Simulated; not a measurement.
Crystal: TiNi.

```
CELL_PARAMETERS angstrom
2.88370 0.00000 0.00000
0.00000 4.10620 0.00000
-0.64457 0.00000 4.62268
ATOMIC_POSITIONS crystal
Ni 0.03870 0.75000 0.17480
Ni 0.96130 0.25000 0.82520
Ti 0.58870 0.25000 0.28160
Ti 0.41130 0.75000 0.71840
```

```yaml
Program: an electronic-structure code
Task: single point
Functional: PBEsol
Potentials_or_basis: all-electron LAPW, scalar-relativistic
Cutoff: 296 eV (chosen from the basis error)
Basis_error_allowed: 0.001 eV/atom
k_mesh: 9 × 7 × 6
Occupations: fermi-dirac, width 0.05 eV
Spin: collinear spin, ferromagnetic start
Starting_moments: "[1.0, 1.0, 1.0, 1.0] μB"
```

On this cell: pressure -5.9 GPa; largest force 0.143 eV/Å; net moment 0.00 μB per cell; band gap on the k mesh none (metal or under the smearing width).

The same run follows on a disturbed copy (atoms moved at random, drawn with an rms of 0.05 Å):

```
CELL_PARAMETERS angstrom
2.88370 0.00000 0.00000
0.00000 4.10620 0.00000
-0.64457 0.00000 4.62268
ATOMIC_POSITIONS crystal
Ni 0.06086 0.76018 0.17368
Ni 0.95831 0.24289 0.82993
Ti 0.57629 0.24495 0.27602
Ti 0.40386 0.74453 0.70962
```

Question: What does the disturbed cell give?

Answer: The energy (extrapolated to zero smearing) moves by +7.3 meV/atom; pressure -5.4 GPa; largest force 0.527 eV/Å; net moment 0.00 μB per cell; band gap on the k mesh none (metal or under the smearing width).

Forces on the atoms (eV/Å):
```
Ni  -0.313 -0.396 -0.151
Ni  -0.087  0.195 -0.180
Ti   0.256  0.173  0.070
Ti   0.143  0.028  0.261
```

Stress tensor (GPa, compression positive):
```
-3.97 -0.01 -1.12
-0.01 -6.95 -0.52
-1.12 -0.52 -5.34
```

Caveats: the starting moments weren't kept.

Run times: of two timed runs behind this (PBEsol single point; inputs of 4 atoms), the shorter needed 54 s of wall time and the longer 3.5 min, on 4 threads of Arm Neoverse V2. Launch command: `dft run input.yaml --threads 4 --pin off --max-ram 12288MiB --backend cpu --events-out ev --progress --plain --runs-dir out`. The hosts were shared with other jobs. The program was a development build.
